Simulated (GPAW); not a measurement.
The system is CuO.

```
CELL_PARAMETERS angstrom
1.99097 -2.15355 0.00000
1.99097 2.15355 0.00000
0.00000 0.00000 5.15593
ATOMIC_POSITIONS crystal
Cu 0.50000 0.00000 0.00000
Cu 0.00000 0.50000 0.50000
O 0.50000 0.50000 0.25000
O 0.50000 0.50000 0.75000
```

Measurements of this composition are mostly on another form, of space group No. 15.

```yaml
Program: GPAW 26.7.0
Task: single point
Functional: PBEsol
Potentials_or_basis: PAW data sets generated in the run's folder for this functional
Cutoff: 800 eV
Basis: pw
k_mesh: 9 × 9 × 5
Occupations: fermi-dirac, width 0.05 eV
Spin: no spin polarisation
```

On this cell: pressure -3.7 GPa; largest force under 0.003 eV/Å; band gap on the k mesh none (metal or under the smearing width).

The same run follows on a disturbed copy (atoms moved at random, drawn with an rms of 0.05 Å):

```
CELL_PARAMETERS angstrom
1.99097 -2.15355 0.00000
1.99097 2.15355 0.00000
0.00000 0.00000 5.15593
ATOMIC_POSITIONS crystal
Cu 0.50139 0.99208 0.99690
Cu 0.99817 0.48870 0.49358
O 0.49427 0.50718 0.25213
O 0.50850 0.50044 0.74135
```

Question: What changes?

Answer: The energy (extrapolated to zero smearing) moves by +7.7 meV/atom; pressure -3.4 GPa; largest force 0.653 eV/Å; band gap on the k mesh none (metal or under the smearing width).

Forces in eV/Å, atoms in the order of the input:
```
Cu   0.301  0.324 -0.093
Cu   0.198  0.073  0.265
O   -0.187 -0.328 -0.533
O   -0.312 -0.070  0.362
```

Stress tensor (GPa, compression positive):
```
-2.54 -1.04 -0.99
-1.04 -3.70  0.42
-0.99  0.42 -3.95
```

Caveats: with this Cu data set, volumes or pressures lay over 1.5 % or 2 GPa off other programs in two to four cells of ten; the run has no spin polarisation; semilocal functionals often make such compounds metallic where correlation or magnetic order opens a gap, which also shifts bond lengths.

Time and hardware: of two timed runs behind this (PBEsol single point; inputs of 4 atoms), the shorter needed 3.1 min of wall time and the longer 6 min, on one thread of Arm Neoverse V1. The hosts were shared, so the times are rough.
